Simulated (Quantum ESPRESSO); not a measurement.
Crystal: MoPt.

```xyz
2
Lattice="2.8215 0.0000 0.0000 -1.4107 2.4435 0.0000 0.0000 0.0000 4.5271" Properties=species:S:1:pos:R:3 pbc="T T T"
Pt    0.0000    1.6290    2.2635
Mo    1.4107    0.8145    0.0000
```

The cell comes from a database or a generator and needn't be the stable form of this composition.

- Program: Quantum ESPRESSO 7.5
- Task: phonons
- Functional: PBE
- Potentials or basis: GBRV 1.5 PBE
- Cutoff: 612 eV
- Density cutoff: 4898 eV
- k mesh: 11 × 11 × 6
- Occupations: cold, width 0.2 eV
- Spin: no spin polarisation
- Mixing beta: 0.5
- Most SCF iterations: 120
- SCF threshold: 4e-10 Ry

The cell and the atoms were relaxed first, to 15.43 Å³/atom (a = 2.807 Å, b = 2.807 Å, c = 4.522 Å, α = 90.00°, β = 90.00°, γ = 120.00°), and the response was taken there.

**Question.** Which optical modes does the crystal have at the zone centre, and which show in infrared and Raman spectra?

**Answer.** The optical modes are E' + A''2. Infrared active: E' + A''2. Raman active: E'.

Optical modes at Γ, degenerate ones joined:
```
cm⁻¹  components  symmetry     active in
 146           2        E'  IR and Raman
 210           1      A''2            IR
```

Caveat: the mesh is thin for the phonons of a metal.

A run of the PBE phonon calculation behind this took 24 min of wall time on one thread of Intel Xeon at 2.5 GHz (Skylake/Cascade Lake). The host was shared with other jobs, which can slow a run.
